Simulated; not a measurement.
Several inputs for Hf₃N₄

Cell: a Materials Project structure (computed, not necessarily an observed phase).

```cif
data_Hf3N4
_symmetry_space_group_name_H-M 'Fd-3m:1'
_symmetry_Int_Tables_number 227
_cell_length_a 9.0170
_cell_length_b 9.0170
_cell_length_c 9.0170
_cell_angle_alpha 90.000
_cell_angle_beta 90.000
_cell_angle_gamma 90.000
loop_
_atom_site_label
_atom_site_type_symbol
_atom_site_symmetry_multiplicity
_atom_site_Wyckoff_symbol
_atom_site_fract_x
_atom_site_fract_y
_atom_site_fract_z
Hf1 Hf 16 d 0.3750 0.3750 0.6250
Hf3 Hf 8 a 0.7500 0.7500 0.2500
N N 32 e 0.6328 0.6328 0.8672
```

One atom of each set is listed; the run and its k-mesh use a cell of 14 atoms with edges of 6.38, 6.38, 6.38 Å.

Reference run. The numbers come from a DFT calculation (PBE, plane waves and PAW, scalar-relativistic, 420 eV cutoff, Γ-centred 6×6×6 k-points, Fermi–Dirac smearing 0.02 eV).

It gives V_zz (10²¹ V/m²) Hf1 -7.31 (η 0.00), N -0.11 (η 0.00), among others. Each of these runs changes the input as listed (caps on SCF iterations aside):

A. scf.mixing.preconditioner: not typed → resta; scf.convergence.dr2_threshold: not typed → 1e-05
B. basis.ecutwfc: not typed → 600 eV

(1) Which of these changes matter for the gradients?

Answers

(1) 

| run | Hf1 V_zz (η) | N V_zz (η) | largest change of a gradient tensor, all atoms | note |
| --- | --- | --- | --- | --- |
| A | -7.31 (0.00) | -0.11 (0.00) | 0.00 | converged |
| B | -7.28 (0.00) | -0.11 (0.00) | 0.03 | converged |

Run B moves them most, on Hf1 (V_zz from -7.31 to -7.28).

On the reference run: At this cell the PBE pressure is 5 GPa, so with PBE the cell would grow if it were relaxed. The entry's cell may itself be off. Without spin–orbit coupling the gradients at and beside Hf can be off by some per cent, at some sites by more. With a gap of 0.9 eV on this mesh, small gradients can still move by 0.1 × 10²¹ V/m² or more as the k-mesh gets denser.

Time and hardware: 3 timed runs behind this (inputs of 14 atoms) took 15 to 30 s of wall time each, on one thread of Intel Xeon 6975P-C (Granite Rapids). Launch command: `dft run input.yaml --threads 1 --pin off --max-ram 2560MiB --backend cpu --events-out ev --progress --plain --runs-dir out`. The hosts were shared with other jobs. The program was a development build.
